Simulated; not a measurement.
## B2Pt3: do energies and stresses tell the same story?

Theory: DFT PBE, scalar-relativistic, plane waves, PAW.

Cutoff 420 eV; k points 14×14×6 on the computed 5-atom cell (Γ-centred); Gaussian smearing, width 0.10 eV; no spin polarisation.

Relaxed cell: P3m1, a = 3.182 Å, b = 3.182 Å, c = 7.273 Å, α = 90.00°, β = 90.00°, γ = 120.00°, 5 atoms in the primitive cell. Whether it is the stable form of this composition wasn't checked.

Energies at zero smearing and pressures from the stress tensor, at volumes with shape and atoms relaxed:
```
V (Å³/atom) E − E(first) (meV/atom) P (GPa)
     11.225                     0.00    36.18
     11.608                   -72.10    24.53
     11.991                  -118.66    14.78
     12.373                  -143.88     6.66
     12.756                  -151.40    -0.03
     13.139                  -144.58    -5.42
     13.522                  -126.31    -9.76
```

Task: Check P = −dE/dV between neighbouring volumes, and get the bulk modulus from the pressures alone.

Result: With 1 eV/Å³ = 160.2 GPa:
```csv
middle V (Å³/atom),−ΔE/ΔV (GPa),mean P (GPa)
11.417,30.186,30.359
11.799,19.493,19.657
12.182,10.560,10.718
12.565,3.148,3.314
12.947,-2.853,-2.724
13.330,-7.650,-7.589
```

The two differ by 0.17 GPa at most. The mean of two end pressures misses the average over a step by about ΔV² P″/12, up to 0.16 GPa here; with that taken off 0.06 GPa remains. The stress is the derivative of the free energy, not of the energy at zero smearing, and with free energies 0.02 GPa remains. Around V = 12.756 Å³/atom, the two neighbours give B = −V ΔP/ΔV = 12.756 × 12.08 / 0.765 = 201.3 GPa, against B0 = 199.7 GPa from the Birch–Murnaghan fit of the energies.

Spin–orbit coupling is left out, which can shift energies with elements as heavy as these.

Cost: 8 runs of about 20 core-minutes in all, on Intel Xeon 6975P-C (Granite Rapids) (shared hosts).